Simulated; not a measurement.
## Gradients around a point defect in SiC with Sb replacing Si

Defect: Sb replacing Si, cell charge +1, 54 atoms; a supercell of SiC (zinc blende type, F-43m) built from a COD entry, with the ions relaxed around the defect (PBE).

```cif
data_Si26SbC27
_symmetry_space_group_name_H-M 'F-43m'
_symmetry_Int_Tables_number 216
_cell_length_a 13.0740
_cell_length_b 13.0740
_cell_length_c 13.0740
_cell_angle_alpha 90.000
_cell_angle_beta 90.000
_cell_angle_gamma 90.000
loop_
_atom_site_label
_atom_site_type_symbol
_atom_site_symmetry_multiplicity
_atom_site_Wyckoff_symbol
_atom_site_fract_x
_atom_site_fract_y
_atom_site_fract_z
Sb Sb 4 a 0.0000 0.0000 0.0000
Si2 Si 48 h 0.1691 0.0005 0.1691
Si5 Si 16 e 0.3335 0.8335 0.1665
Si9 Si 16 e 0.6668 0.6668 0.3332
Si15 Si 24 f 0.5000 0.6663 0.5000
C28 C 16 e 0.0906 0.9094 0.0906
C29 C 24 g 0.2500 0.9161 0.2500
C33 C 48 h 0.5833 0.7501 0.4167
C41 C 16 e 0.4167 0.5833 0.4167
C54 C 4 c 0.7500 0.2500 0.7500
```

One atom of each set is listed; the run and its k-mesh use a cell of 54 atoms with edges of 9.24, 9.24, 9.24 Å.

The numbers come from a DFT calculation (PBE, plane waves and PAW, scalar-relativistic, 420 eV cutoff, Γ-centred 3×3×3 k-points, Fermi–Dirac smearing 0.01 eV, cell charge +1).

V_zz is the principal component of the electric field gradient with the largest magnitude, η = (V_xx − V_yy)/V_zz and C_Q = eQV_zz/h.

Moments used: Q(121Sb) = -543.0 mb. A dash for C_Q marks nuclei without such a moment.

Question: List the sites by distance from the defect with their parameters.

Answer: The run is not spin-polarised.

```csv
site,atoms alike,distance (Å),to the next image (Å),V_zz (10²¹ V/m²),η,C_Q (MHz)
Sb,1,0.00,9.24,0.00,–,0
C28,4,2.05,7.66,2.01,0.00,–
Si2,12,3.13,6.12,-0.99,0.82,–
C33,12,3.61,6.45,-0.097,0.23,–
Si15,6,4.36,6.89,-0.18,0.98,–
C29,6,4.75,4.75,-0.37,0.29,–
Si9,4,5.34,5.34,-0.20,0.00,–
Si5,4,5.34,5.34,-0.21,0.00,–
C41,4,5.66,5.66,<0.005,–,–
C54,1,5.66,5.66,0.00,–,–
```

In the pure host every site is cubic and has no gradient, so all of these come from the defect and its images.

The impurity has 4 C at 2.05 Å.

The defect repeats with the cell of 54 atoms, so it feels its images. C29, Si9, Si5, C41 and C54 lie about as near to a second image as to the first, so V_zz and η there (zeros too) aren't those beside a lone defect. The relaxation keeps the site symmetry -43m of the start, so the impurity can't leave its site; a start off the site could end lower. A uniform background compensates the cell's charge. Without spin–orbit coupling (the program notes it for Sb) the gradients can shift by some per cent, and by up to a factor of two, as the program warns. The cell keeps the host's lattice, and with the defect in it the PBE pressure is 8 GPa (in a charged cell this depends on the convention for the mean potential). Where η is near 1 the sign of V_zz means little.

The relaxation (5 steps) took 2.1 min of wall time (2.1 min of CPU time) and 1.2 GiB at its peak, on 1 thread of Intel Xeon 6975P-C (Granite Rapids) (x86_64; 4 cores open to the job, memory cap 3.0 GiB, no GPU), a shared host with a load of 0.8 a core.
